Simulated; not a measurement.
Thermal properties of CdO from its phonons

Theory: DFT PBE, scalar-relativistic, plane waves, PAW. Cutoff 420 eV, 12×12×8 k-points (Γ-centred), Fermi-Dirac smearing of 0.15 eV. No spin polarisation. Phonons by linear response, acoustic sum rule imposed.

The cell, relaxed at this level:
```xyz
4
Lattice="3.6698 0.0000 0.0000 -1.8349 3.1781 0.0000 0.0000 0.0000 5.7975" Properties=species:S:1:pos:R:3 pbc="T T T"
Cd    1.8349    1.0594    2.8957
Cd    0.0000    2.1188    5.7944
O     1.8349    1.0594    5.1333
O     0.0000    2.1188    2.2345
```

It was relaxed at this level from a Materials Project cell. In a metal, frequencies and elastic constants depend on the k mesh and the smearing, soft modes and shear constants most. Some empty bands missed the eigensolver's threshold. The q mesh is coarse, so values between its points are rough. A semilocal functional can close a gap that the real compound has.

Force constants from linear response on a 2×2×1 q mesh, interpolated to a fine mesh.

Question: How much zero-point energy does an atom carry?

Answer: 44.1 meV.

Question: How large are the vibrational entropy and heat capacity at 300 K?

Answer: S = 3.56 k_B and C_V = 2.62 k_B per atom, 87 % of the Dulong–Petit value.

Question: Tabulate them against temperature.

Answer:
| T (K) | F_vib (meV/atom) | S (k_B/atom) | C_V (k_B/atom) |
| --- | --- | --- | --- |
| 100 | 39.6 | 1.27 | 1.46 |
| 200 | 22.9 | 2.56 | 2.28 |
| 300 | -3.7 | 3.56 | 2.62 |
| 400 | -37.9 | 4.34 | 2.77 |
| 500 | -78.1 | 4.97 | 2.85 |
| 600 | -123.2 | 5.49 | 2.89 |
| 700 | -172.5 | 5.94 | 2.92 |
| 800 | -225.4 | 6.33 | 2.94 |
| 900 | -281.5 | 6.68 | 2.95 |
| 1000 | -340.4 | 6.99 | 2.96 |

Cost: a run of the PBE phonon calculation behind this needed 13 min of wall time on one thread of Arm Neoverse V1, with a peak memory of 1.6 GiB. Command: `dft run input.yaml --threads 1 --pin off --max-ram 2560MiB --backend cpu --events-out ev --progress --plain --runs-dir out`. The host was shared, so the time is rough. The program was a development build.
